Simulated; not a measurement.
Structure: BaLiF3 (Pm-3m) from a database structure, at its r2SCAN minimum. The symmetry is Pm-3m (No. 221, cubic); conventional cell a = 3.981 Å, 12.62 Å³ an atom. Ba is surrounded by 12 F at 2.82 Å; Li is surrounded by 6 F at 1.99 Å; F is surrounded by 2 Li at 1.99 Å and 4 Ba at 2.82 Å.

```
Ba Li F
1.0
     3.98108    0.00000    0.00000
     0.00000    3.98108    0.00000
     0.00000    0.00000    3.98108
Ba Li F
1 1 3
Direct
  0.00000 0.00000 0.00000
  0.50000 0.50000 0.50000
  0.00000 0.50000 0.50000
  0.50000 0.50000 0.00000
  0.50000 0.00000 0.50000
```

4 runs of a PAW code on this cell differ in the functional (and in the settings that go with it). Levels are in eV from each run's valence top; v1 is the last filled band, c1 the first empty one.

Run A, mean stress -0.5 GPa (compression positive):
```tsv
point	v4	v3	v2	v1	c1	c2
Γ	-0.88	0.00	0.00	0.00	8.42	8.42
X	-0.79	-0.79	-0.49	-0.49	9.87	10.57
M	-0.61	-0.61	-0.25	-0.19	10.82	11.05
R	-0.24	-0.17	-0.17	-0.17	10.01	10.01
```

Run B, mean stress +3.0 GPa (compression positive):
```tsv
point	v4	v3	v2	v1	c1	c2
Γ	-0.85	0.00	0.00	0.00	6.74	6.74
X	-0.78	-0.78	-0.46	-0.46	8.17	8.73
M	-0.61	-0.61	-0.21	-0.18	8.95	9.27
R	-0.20	-0.16	-0.16	-0.16	8.14	8.14
```

Run C, mean stress -5.6 GPa (compression positive):
```tsv
point	v4	v3	v2	v1	c1	c2
Γ	-0.87	0.00	0.00	0.00	6.58	6.58
X	-0.80	-0.80	-0.48	-0.48	8.05	8.57
M	-0.62	-0.62	-0.22	-0.19	8.88	9.18
R	-0.21	-0.16	-0.16	-0.16	8.01	8.01
```

Run D, mean stress +0.7 GPa (compression positive):
```tsv
point	v4	v3	v2	v1	c1	c2
Γ	-0.91	0.00	0.00	0.00	9.52	9.52
X	-0.81	-0.81	-0.51	-0.51	11.00	11.62
M	-0.61	-0.61	-0.27	-0.20	11.89	12.19
R	-0.25	-0.17	-0.17	-0.17	11.04	11.04
```

Task: Match the runs to LDA, PBE, r2SCANh, PBE0.

Result: A is r2SCANh, B is PBE, C is LDA, D is PBE0. In order of the gap: LDA 6.58, PBE 6.74, r2SCANh 8.42, PBE0 9.52 eV.

Spin-unpolarised throughout; all numbers are computed.

Spin-orbit coupling is left out.

The stress of a hybrid is loosely converged in these runs.

The meshes of the hybrids are coarse, so their gaps aren't converged to the digits shown.

Wall time of the runs with 5 atoms in the input: LDA single point, 1.2 s on 2 threads; PBE band structure, 1.9 s on 2 threads; PBE relaxation, 3.6 s on 2 threads; r2SCAN relaxation, 6.7 s on 2 threads; r2SCANh single point, 36 s on one NVIDIA H100 GPU, with 2 threads; PBE0 single point, 52 s on one NVIDIA H100 GPU, with 2 threads. They ran on 2 threads of AMD EPYC 7R13 (Zen 3), plus one NVIDIA H100 GPU for 2 of the runs. Each time covers all that its run computed. The hosts were shared, and the program was a development build.
